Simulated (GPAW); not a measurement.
A run of GPAW 26.7.0 is set up as follows.

run.py

```python
from ase import Atoms
from ase.filters import FrechetCellFilter
from ase.io import write
from ase.optimize import BFGS
from gpaw import GPAW, PW, setup_paths

setup_paths.insert(0, '.')

atoms = Atoms(['Rh', 'Al'],
              cell=[[2.97732247, 0.0, 0.0],
                    [0.0, 2.97732247, 0.0],
                    [0.0, 0.0, 2.97732247]],
              scaled_positions=[[0.5, 0.5, 0.5],
                                [0.0, 0.0, 0.0]],
              pbc=True)

calc = GPAW(mode=PW(600),
            xc='PBEsol',
            kpts={'size': (9, 9, 9), 'gamma': True},
            occupations={'name': 'fermi-dirac', 'width': 0.05},
            nbands=19,
            convergence={'density': 1e-05, 'forces': 0.0001},
            maxiter=150,
            txt='gpaw.txt')
atoms.calc = calc
opt = BFGS(FrechetCellFilter(atoms), trajectory='relax.traj', logfile='-')
done = opt.run(fmax=0.02, steps=60)
calc.write('gs.gpw')
write('result.traj', atoms)
print('Converged:', done)
print('Cell:', atoms.cell.cellpar().round(4))
print('Volume:', round(atoms.get_volume(), 4))
print(atoms.get_scaled_positions().round(5))
```

Potentials or basis: PAW data sets generated in the run's folder for this functional, pw.

Run with:

```bash
$ gpaw-setup -f PBEsol Al Rh
$ OMP_NUM_THREADS=1 python run.py
```

(1) What does it give for the relaxed volume?

(2) Estimate the space group after relaxing (to 0.05 Å).

Answers

(1) 13.24 Å³/atom.

(2) Pm-3m (No. 221).

Caveat: the real-space grid changes only in steps as the cell moves.

The PBEsol cell relaxation behind this (2 atoms in its input) took 30 s on one thread of Arm Neoverse V2. The host was shared with other jobs.
